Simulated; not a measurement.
## Field gradients against strain in Na2S

```
CELL_PARAMETERS angstrom
0.00000 3.26300 3.26300
3.26300 0.00000 3.26300
3.26300 3.26300 0.00000
ATOMIC_POSITIONS crystal
Na 0.25000 0.25000 0.25000
Na 0.75000 0.75000 0.75000
S 0.00000 0.00000 0.00000
```

Atoms are numbered in the order listed.

The cell is COD entry 1011374, as deposited and not checked against the literature; nothing was relaxed.

Level of theory: DFT, PBEsol, all-electron PAW with datasets made for the crystal, scalar-relativistic.

Settings: a Γ-centred 8×8×8 k mesh, Fermi–Dirac smearing of 0.02 eV, cutoff 180 eV (chosen by the program for this cell), no spin polarisation.

The strain is applied along the Cartesian axes of the cell as listed (the other components stay zero). Fractional coordinates are held (clamped ions).

The columns are Cartesian components of the electric field gradient at the nuclei, in 10²¹ V/m².

Only quantities that a quadratic follows smoothly over the whole series are listed; rougher ones are left out.

```tsv
εzz	Vzz at Na1	Vzz at S3
-0.0200	0.11	-0.18
-0.0100	0.05	-0.09
0.0000	0.00	0.00
0.0200	-0.10	0.21
```

**Question.** Fit the series and give the gradient–strain slopes.

**Answer.** Least-squares fits y = p0 + p1 x + p2 x² to the rows give Vzz at Na1: p1 = -5.22, p2 = 16; Vzz at S3: p1 = 9.72, p2 = 34. The slopes p1 are in 10²¹ V/m² per unit strain, for clamped ions.

**Question.** One run, at εzz = 0.0100, is withheld. Predict its row.

**Answer.** The fits give -0.05, 0.10; the run gave -0.05, 0.10.

Time and hardware: 5 timed runs behind this (inputs of 3 atoms) took 8.8 to 10 s of wall time each (median 9.2 s), on one thread of Arm Neoverse V1 or Intel Xeon 6975P-C (Granite Rapids). Launch command: `dft run input.yaml --threads 1 --pin off --max-ram 4096MiB --backend cpu --events-out ev --progress --plain --runs-dir out`. The hosts were shared, and the program was a development build.
